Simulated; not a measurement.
A plane-wave DFT run (scalar-relativistic PAW potentials unless the input names others): input and command.

```yaml
crystal:
  lattice:
    - [0.0, -3.011149056, 3.011149056]
    - [-3.011149056, 3.011149056, 0.0]
    - [-3.011149056, -3.011149056, -3.011149056]
  atoms:
    - { symbol: Ti, position: [0.6666666667, 0.3333333333, 0.1666666667] }
    - { symbol: Ti, position: [0.3333333333, 0.6666666667, 0.8333333333] }
    - { symbol: Ti, position: [0.0, 0.0, 0.5] }
    - { symbol: Ni, position: [0.3333333333, 0.6666666667, 0.3333333333] }
    - { symbol: Ni, position: [0.0, 0.0, 1.0] }
    - { symbol: Ni, position: [0.6666666667, 0.3333333333, 0.6666666667] }
basis:
  ecutwfc: 420
kpoints:
  mp_grid: { grid: [12, 12, 8] }
hamiltonian:
  xc: pbe
  hubbard: { sites: [{ species: Ti, l: d, u_eff: -5.0 }] }
scf:
  occupations: { method: gaussian, width: 0.1 }
  max_iter: 80
output:
  forces: true
  eigenvalues: true
  stress: true
```

```bash
dft run input.yaml --threads 1 --pin off --max-ram 2560MiB --backend cpu --events-out ev --progress --plain --runs-dir out
```

Abridged log:
```
Ti: projections on atomic orbitals take those of the free atom [Ne] 3s2 3p6 3d2 4s2, of charge +0.00 (hamiltonian.pseudopotentials.projection_atoms); the dataset's partial waves leave at most 4.1e-7 of an orbital's norm unspanned inside its sphere
Ni: projections on atomic orbitals take those of the free atom [Ne] 3s2 3p6 3d8 4s2, of charge +0.00 (hamiltonian.pseudopotentials.projection_atoms); the dataset's partial waves leave at most 1.6e-6 of an orbital's norm unspanned inside its sphere
Pseudopotentials: kind: paw
Pseudopotential: Ti, paw, valence charge 12, recommended cutoff 420 eV (normal)
Pseudopotential: Ni, paw, valence charge 18, recommended cutoff 420 eV (normal)
Functional definition: PBE
Crystal: 6 atoms, lattice volume = 81.906 Å³
Basis set: ecut = 420 eV, 1595 PW (Γ), exchange–correlation on 60×60×72 points (8 copies of the dense FFT grid, shifted against one another)
Bands: 54, of which v1, the nominal top of the filled ones, is band 45 counted from 1 (44 counted from 0)
Symmetry: 36 space group operations
Space group: Pm-3m (ITA 221), of the structure as read, at distance tolerance 4.3e-5 Å
k-points: 131 of 1152
Initial density: superposition of atomic densities (chi_scale 0.1, normalization cell, long waves of neutral atoms under a Hubbard term (reshape's long-wave potential 0.00 eV rms, cloud 2.84 Å wide))
Initial wavefunctions: pseudopotential atomic-orbital guess
Functional: x = pbe(κ = 0.804, μ = 0.21951497), c = pbe(β = 0.06672455)
SCF iter   1: F=—  HF=-25038.456713 eV  |F-HF|=—  |Δ(HF+E_count)|=         —  Δρ=1.65e-1  dr2=1.92e1  ethr=3.10e-3  ⟨swp⟩=3.9  Hψ=20494  notcnv=0
SCF iter   2: F=—  HF=-25045.126593 eV  |F-HF|=—  |Δ(HF+E_count)|=    6.67e0  Δρ=3.49e-1  dr2=7.51e1  ethr=3.10e-3  ⟨swp⟩=3.9  Hψ=19126  notcnv=0  defer=175  recentre
SCF iter   3: F=—  HF=-25036.644383 eV  |F-HF|=—  |Δ(HF+E_count)|=    8.48e0  Δρ=3.91e-2  dr2=1.18e0  ethr=3.10e-3  ⟨swp⟩=3.5  Hψ=16136  notcnv=0  defer=251
SCF iter   4: F=—  HF=-25036.390875 eV  |F-HF|=—  |Δ(HF+E_count)|=   2.54e-1  Δρ=1.80e-2  dr2=2.93e-1  ethr=1.32e-3  ⟨swp⟩=3.0  Hψ=13042  notcnv=0  defer=233
SCF iter   5: F=—  HF=-25036.353301 eV  |F-HF|=—  |Δ(HF+E_count)|=   3.76e-2  Δρ=3.91e-2  dr2=1.16e0  ethr=3.26e-4  ⟨swp⟩=2.0  Hψ=10367  notcnv=0  defer=233  recentre
SCF iter   6: F=—  HF=-25036.293040 eV  |F-HF|=—  |Δ(HF+E_count)|=   6.03e-2  Δρ=1.49e-2  dr2=1.79e-1  ethr=3.26e-4  ⟨swp⟩=2.1  Hψ=9053  notcnv=0  defer=225
SCF iter   7: F=—  HF=-25036.280893 eV  |F-HF|=—  |Δ(HF+E_count)|=   1.21e-2  Δρ=6.04e-4  dr2=1.26e-4  ethr=1.99e-4  ⟨swp⟩=2.0  Hψ=9174  notcnv=0  defer=223
SCF iter   8: F=—  HF=-25036.280891 eV  |F-HF|=—  |Δ(HF+E_count)|=   1.86e-6  Δρ=1.17e-3  dr2=8.77e-4  ethr=1.40e-7  ⟨swp⟩=2.0  Hψ=9991  notcnv=0  defer=221
SCF iter   9: F=—  HF=-25036.280841 eV  |F-HF|=—  |Δ(HF+E_count)|=   5.03e-5  Δρ=2.09e-4  dr2=2.95e-5  ethr=1.40e-7  ⟨swp⟩=2.0  Hψ=9339  notcnv=0  defer=221
SCF iter  10: F=—  HF=-25036.280838 eV  |F-HF|=—  |Δ(HF+E_count)|=   2.50e-6  Δρ=1.82e-5  dr2=1.58e-7  ethr=3.28e-8  ⟨swp⟩=2.0  Hψ=7645  notcnv=0  defer=221
SCF iter  11: F=-25036.280838 eV  HF=-25036.280838 eV  |F-HF|=5.53e-8  |Δ(HF+E_count)|=   1.63e-9  Δρ=8.92e-6  dr2=5.41e-8  ethr=1.11e-10  ⟨swp⟩=9.1  Hψ=27941  notcnv=0
the search or the solves at the SCF's close seem to have found levels that the self-consistency loop had missed (the run counts 1). By its estimate they hold under 1e-12 electrons; where the run keeps them, the occupations were computed again with them
SCF 1 converged in 11 iterations: F = -25036.280838 eV  dr2 = 5.41e-8
SCF converged after 11 iterations
Free energy (F): -25036.280838 eV
Harris-Foulkes:  -25036.280838 eV  (|F-HF|=5.53e-8)
Internal energy: -25036.233835 eV  (E = F + TS)
E sigma→0 (E₀):  -25036.257337 eV
Entropy (-TS):   -0.047003 eV (-7.834 meV/atom)
Fermi energy:    15.576006 eV
--- Forces (eV/Å), atoms counted from 1 ---
  atom   1  Ti     0.00000000     0.00000000     0.00000000
  atom   2  Ti     0.00000000     0.00000000     0.00000000
  atom   3  Ti     0.00000000     0.00000000     0.00000000
  atom   4  Ni     0.00000000     0.00000000     0.00000000
  atom   5  Ni     0.00000000     0.00000000     0.00000000
  atom   6  Ni     0.00000000     0.00000000     0.00000000
--- Stress (GPa, compression-positive) ---
       -4.334917      -0.020216      -0.020216
       -0.020216      -4.334917      -0.020216
       -0.020216      -0.020216      -4.334917
  P = ⅓ Tr σ = -4.3349 GPa (-43.349 kbar)
Occupation matrices written to <dir>
```

Q: What is wrong with this input?

A: The fault is an enormous or negative U (hamiltonian.hubbard: not typed → {"sites": [{"species": "Ti", "l": "d", "u_eff": -5.0}]}, the first being the value of the sound run). Setting it back cures it. The run converged all the same, with an energy at zero smearing 2.7 eV/atom below the reference's (the Hamiltonian itself differs), pressure -4.33 GPa, largest force 0.000 eV/Å, no gap on the mesh, so convergence alone doesn't show that an input is right. A reference run on usual settings, whose relaxation ended at this geometry, converged, and the end of its own relaxation has pressure -0.03 GPa, largest force 0.000 eV/Å, no gap on the mesh.

It took 32 s on 1 thread of Intel(R) Xeon(R) 6975P-C (Granite Rapids) (shared host), peak memory 1.1 GiB.